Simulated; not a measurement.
# CuPd (Skaergaardite) under changes of volume

One of the cells (13.339 Å³/atom); the others are scaled copies at fixed shape and fractional positions:

```
Pd Cu
1.0
     2.98800    0.00000    0.00000
     0.00000    2.98800    0.00000
     0.00000    0.00000    2.98800
Pd Cu
1 1
Direct
  0.50000 0.50000 0.50000
  0.00000 0.00000 0.00000
```

- Program: an electronic-structure code
- Functional: LDA
- Potentials or basis: built-in PAW
- Cutoff: 420 eV (not typed: the program's choice for these potentials)
- k mesh: 9 × 9 × 9
- Occupations: fermi-dirac, width 0.05 eV
- Spin: no spin polarisation

| volume (Å³/atom) | energy over the lowest point (meV/atom) | pressure (GPa) |
| --- | --- | --- |
| 12.538 | 0.00 | 0.6 |
| 12.805 | 2.57 | -3.5 |
| 13.072 | 11.67 | -7.2 |
| 13.339 | 26.49 | -10.4 |
| 13.605 | 46.29 | -13.2 |
| 13.872 | 70.44 | -15.7 |
| 14.139 | ? | ? |

**Question.** What does the run at 14.139 Å³/atom give?

**Answer.** Energy over the lowest point 98.38 meV/atom; pressure -17.8 GPa.

Worked out: A Birch-Murnaghan fit of order 3 (a polynomial in V^(-2/3)) to the other rows has its minimum at 12.57 Å³/atom with B0 = V·E''(V) = 208 GPa and B' = 5.3. It gives 98.42 meV/atom at 14.139 Å³/atom, against the run's 98.38, and -dE/dV = -17.8 GPa, against -17.8.

Energies are extrapolated to zero smearing.

Caveats: the PAW data sets come from PBE, with cores solved anew for the run's functional, which leaves a small shift of forces and pressure.

Timing: 7 timed runs behind this (LDA single point; inputs of 2 atoms) took 3.7 to 6.3 s of wall time each (median 4.1 s), on 2 threads of Intel Xeon at 2.5 GHz (Skylake/Cascade Lake). Launch command: `dft run input.yaml --threads 2 --pin off --max-ram 5632MiB --backend cpu --events-out ev --progress --plain --runs-dir out`. The hosts were shared, and the program was a development build.
